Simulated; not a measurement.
YP (Fm-3m), two-dimensional strain map

Theory: DFT PBE, scalar-relativistic, plane waves, PAW. Settings: plane waves to 420 eV, k-mesh 14×14×14 (Γ-centred), Gaussian smearing 0.15 eV. No spin polarisation. Energies are free energies at this smearing, counted from the undisturbed cell; pressure is positive in compression.

Reference structure (as given, not relaxed at this level; it stands at 0.4 GPa, and it needn't be the usual structure):

```
Y P
1.0
     0.00000    2.83100    2.83100
     2.83100    0.00000    2.83100
     2.83100    2.83100    0.00000
Y P
1 1
Direct
  0.50000 0.50000 0.50000
  0.00000 0.00000 0.00000
```

The cell is strained by p along both x and y and by q along z, fractional coordinates fixed. Points are written (p, q).

Energy above the undisturbed cell in meV/atom (a dash: not computed):

```csv
p \ q,-0.050,-0.025,0.000,0.025,0.050
-0.050,167.5,?,102.5,99.7,110.2
0.000,46.5,–,0.0,–,26.9
0.050,90.0,–,64.0,–,?
```

Fill in the withheld energies.

(-0.050, -0.025): 123.1; (0.050, 0.050): 112.3.

Timing: 11 of the runs behind this (PBE single point; inputs of 2 atoms) needed 2.2 to 6.1 s of wall time each (median 5 s), on one thread (processor not recorded). Launch command: `dft run input.yaml --threads 1 --pin off --max-ram 1228MiB --backend cpu --events-out ev --progress --plain --runs-dir out`. The program was a development build.
